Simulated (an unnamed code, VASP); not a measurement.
## One calculation of PbI2, two programs

The input INCAR:

```
ALGO = Normal
EDIFF = 1E-6
ENCUT = 520
GGA = PE
ISIF = 2
ISMEAR = 0
LASPH = T
LCHARG = F
LREAL = F
LWAVE = F
NBANDS = 21
NELM = 100
PREC = Accurate
SIGMA = 0.02
```

File KPOINTS:

```
k-points
0
Gamma
  6 6 6
```

POSCAR

```
PbI2
1.0
    0.0000000000      4.0077308813      4.0077308813
    4.0077308813      0.0000000000      4.0077308813
    4.0077308813      4.0077308813      0.0000000000
Pb I
1 2
Direct
    0.0000000000      0.0000000000      0.0000000000
    0.2500000000      0.2500000000      0.2500000000
    0.7500000000      0.7500000000      0.7500000000
```

Input for the unnamed code:

```yaml
crystal:
  lattice:
    - [0.0, 4.0077308813, 4.0077308813]
    - [4.0077308813, 0.0, 4.0077308813]
    - [4.0077308813, 4.0077308813, 0.0]
  atoms:
    - { symbol: Pb, position: [0.0, 0.0, 0.0] }
    - { symbol: I, position: [0.25, 0.25, 0.25] }
    - { symbol: I, position: [0.75, 0.75, 0.75] }
basis:
  ecutwfc: 420
kpoints:
  mp_grid: { grid: [6, 6, 6] }
hamiltonian:
  xc: pbe
scf:
  occupations: { method: gaussian, width: 0.02 }
output:
  forces: true
  stress: true
  eigenvalues: true
```

Alike in both runs: task single point; functional PBE; k mesh 6 × 6 × 6; occupations gaussian, width 0.02 eV; no spin polarisation.

|  | VASP | unnamed code |
| --- | --- | --- |
| version | VASP 6.6.1 | unnamed code |
| potentials or method | VASP PAW PBE potentials, release 64 (Pb_d, I) | scalar-relativistic, plane waves, PAW |
| plane-wave cutoff (eV) | 520 | 420 |
| valence electrons in the cell | 28 | 48 |

The unnamed code gave:

* gap on the k mesh at the Fermi level (eV): 1.74
* least direct gap on the mesh (eV): 1.89
* pressure (GPa): -0.4

Problem. What did VASP give for the same quantities?

Solution. gap on the k mesh at the Fermi level (eV): 1.74; least direct gap on the mesh (eV): 1.89; pressure (GPa): -0.5.

The two sets of potentials don't hold the same shells in valence.

Caveats: spin-orbit coupling is left out, which as a rule narrows the gap of such compounds by several tenths of an eV. A k mesh can miss the band edges.

Time and hardware:

|  | unnamed code | VASP |
| --- | --- | --- |
| wall time | 3.7 s | not given |
| run on | 1 thread | 1 core |
| processor | not recorded | Intel Xeon Platinum 8259CL (Skylake/Cascade Lake) |
| launch command | `dft run input.yaml --threads 1 --pin off --max-ram 1331MiB --backend cpu --events-out ev --progress --plain --runs-dir out` | `mpirun -np 1 vasp_std > vasp.out` |

Each time is that of a single run on a shared host, so it is rough. A time includes anything else that the run computed. The unnamed code was a development build.
